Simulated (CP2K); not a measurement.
ScS, 2 atoms in the cell. The structure is cubic, space group Fm-3m (No. 225). The conventional cell has a = 5.166 Å, b = 5.166 Å, c = 5.166 Å, α = 90.00°, β = 90.00°, γ = 90.00°. Around Sc (site symmetry m-3m) lie 6 S at 2.58 Å. Around S (site symmetry m-3m) lie 6 Sc at 2.58 Å. 

| Property | Result |
| --- | --- |
| Program | CP2K 2026.2 |
| Task | atomic charges |
| Functional | WC |
| Potentials or basis | POTENTIAL_UZH Sc GTH-PBE-q11, S GTH-PBE-q6; TZVP-MOLOPT-PBE-GTH basis |
| Density cutoff | 9184 eV |
| k mesh | 9 × 9 × 9 |
| Occupations | fermi-dirac, width 0.05 eV |
| Spin | no spin polarisation |
| SCF solver | diagonalisation with k points |
| Quickstep method | GPW |
| EPS_DEFAULT | 1.0E-10 |
| EPS_SCF | 1.0E-6 |
| MAX_SCF | 100 |
| SCF_GUESS | ATOMIC |
| k points reduced by the point group | yes |
| Mesh centred on Gamma | yes |
| CHOLESKY | OFF |
| EPS_EIGVAL | 1.0E-7 |
| MIXING METHOD | BROYDEN_MIXING |
| MIXING ALPHA | 0.4 |
| NBUFFER | 8 |
| NGRIDS | 4 |
| Basis sets | Sc TZVP-MOLOPT-PBE-GTH-q11, S TZVP-MOLOPT-PBE-GTH-q6 |
| Potentials | Sc GTH-PBE-q11 of POTENTIAL_UZH, S GTH-PBE-q6 of POTENTIAL_UZH |
| ADDED_MOS | [13] |
| Hirshfeld SHAPE_FUNCTION | DENSITY |
| VORONOI_RADII | VDW |
| REL_CUTOFF (Ry) | 60 Ry |
| MIXING BETA (1/bohr) | 1.5 1/bohr |
| CUTOFF of the grids | 675 Ry |

Potentials or basis: POTENTIAL_UZH Sc GTH-PBE-q11, S GTH-PBE-q6; TZVP-MOLOPT-PBE-GTH basis.

Run with:

```console
$ OMP_NUM_THREADS=1 cp2k.psmp -i scs_charges.inp -o scs_charges.out
```

Hardware: 1 thread of Arm Neoverse V2, with other jobs on the host.

**Question.** Estimate the wall time of this run.

**Answer.** It took 56 s on 1 thread of Arm Neoverse V2, with other jobs on the host, peak memory 0.38 GiB. Counts: scf iterations 11, k points 35, basis 52, bands 22, force evaluations 1.
